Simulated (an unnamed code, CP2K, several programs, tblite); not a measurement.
Energy against volume for Mg3ZnO4 (P4/mmm) from a database of computed structures, at fixed shape and fractional coordinates, computed by several methods (PBE and r2SCAN, where shown, with plane waves in the unnamed code); the cell shown is that of r2SCAN. With free coordinates or axes held, a curve is too stiff, and on another method's shape its minimum isn't the method's own volume. Space group P4/mmm (No. 123), tetragonal; a = 2.987 Å, c = 8.439 Å in the conventional setting, 9.41 Å³ an atom. Mg has 6 O at 2.11 Å; Mg has 6 O at 2.09–2.11 Å; Zn has 6 O at 2.11–2.13 Å; O has 5 Mg at 2.09–2.11 Å and 1 Zn at 2.13 Å; O has 2 Mg at 2.11 Å and 4 Zn at 2.11 Å; O has 6 Mg at 2.11 Å. No spin polarisation and no zero-point or thermal motion. Energies count from each curve's lowest point; fits are third-order Birch-Murnaghan.

Space group P4/mmm (No. 123). a = 2.987 Å, b = 2.987 Å, c = 8.439 Å, α = 90.00°, β = 90.00°, γ = 90.00°
```
atom  site  symmetry       x       y       z
  Mg    2h       4mm  0.5000  0.5000  0.7505
  Mg    1b     4/mmm  0.0000  0.0000  0.5000
  Zn    1a     4/mmm  0.0000  0.0000  0.0000
   O    2g       4mm  0.0000  0.0000  0.2524
   O    1c     4/mmm  0.5000  0.5000  0.0000
   O    1d     4/mmm  0.5000  0.5000  0.5000
```

PBE/DZVP (CP2K), on the shape of the cell shown:
```
V (Å³/atom)  E (meV/atom)
      8.280        186.92
      8.844         78.27
      9.409         21.71
      9.973          0.00
     10.538         12.81
```
The points scatter about a smooth fit, so no fit is quoted.

GFN1-xTB (tblite), on the shape of the cell shown, as a cluster of 72 atoms at the zone centre:

| V (Å³/atom) | E (meV/atom) |
| --- | --- |
| 8.280 | 376.99 |
| 8.844 | 220.51 |
| 9.409 | 113.24 |
| 9.973 | 42.71 |
| 10.538 | 0.00 |

This method gives a far smaller gap than DFT, or none.
The lowest point is an end point, so the minimum isn't bracketed.

r2SCAN, on the shape of its own relaxed cell:
```csv
V (Å³/atom),E (meV/atom)
8.844,20.40
9.126,4.84
9.409,0.00
9.691,4.33
9.973,16.53
```
V₀ = 9.41 Å³ an atom and B₀ = 173 GPa.

GFN2-xTB (tblite), on the shape of the cell shown, as a cluster of 72 atoms at the zone centre:
```csv
V (Å³/atom),E (meV/atom)
8.280,0.00
8.844,152.22
9.409,309.36
9.973,464.05
10.538,613.95
```
This method gives a far smaller gap than DFT, or none.
The lowest point is an end point, so the minimum isn't bracketed.

light PBE (260 eV, its own mesh), on the shape of the cell shown:

| V (Å³/atom) | E (meV/atom) |
| --- | --- |
| 8.656 | 74.41 |
| 9.032 | 42.77 |
| 9.409 | 0.00 |
| 9.785 | 14.68 |
| 10.161 | 27.19 |
| 10.538 | 30.45 |

The points scatter about a smooth fit, as a low cutoff and a light mesh can make them, so no fit is quoted.

Wall-clock times, where recorded: PBE single point in the unnamed code (6 runs, 8 atoms), 0.87 to 1.2 s each on 2 threads; r2SCAN single point in the unnamed code (5 runs, 8 atoms), 10 to 11 s each on 2 threads. They ran on Arm Neoverse V1. Each time covers all that its run computed. The hosts were shared, so the times are rough. The unnamed code was a development build.
